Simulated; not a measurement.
CuO:

```
Cu O
1.0
     2.34465   -1.71340    0.00000
     2.34465    1.71340    0.00000
    -0.86055    0.00000    5.05944
Cu O
2 2
Direct
  0.00320 0.49680 0.00000
  0.49680 0.00320 0.50000
  0.57140 0.40560 0.25370
  0.40560 0.57140 0.75370
```

Base run:

- Program: an electronic-structure code
- Functional: PBE
- Potentials or basis: built-in PAW
- Cutoff: 420 eV (not typed: the program's choice for these potentials)
- k mesh: 10 × 10 × 5
- Occupations: fermi-dirac, width 0.05 eV
- Spin: no spin polarisation
- Hubbard terms: Cu d U = 4 eV

Its results: band gap on the k mesh none (metal or under the smearing width); pressure 7.5 GPa; largest force 0.820 eV/Å.

**Question.** The run is repeated on the same cell with these changes: hubbard terms from Cu d U = 4 eV to Cu d U = 1 eV. What comes out?

**Answer.** Band gap on the k mesh none (metal or under the smearing width); pressure 6.1 GPa; largest force 0.775 eV/Å.

Caveats: the run has no spin polarisation; U without spin polarisation on a metal has little footing.

Of two timed runs behind this (PBE+U band structure; inputs of 4 atoms), the shorter took 20 s of wall time and the longer 24 s, on 2 threads of Arm Neoverse V1. The hosts were shared, and the program was a development build.
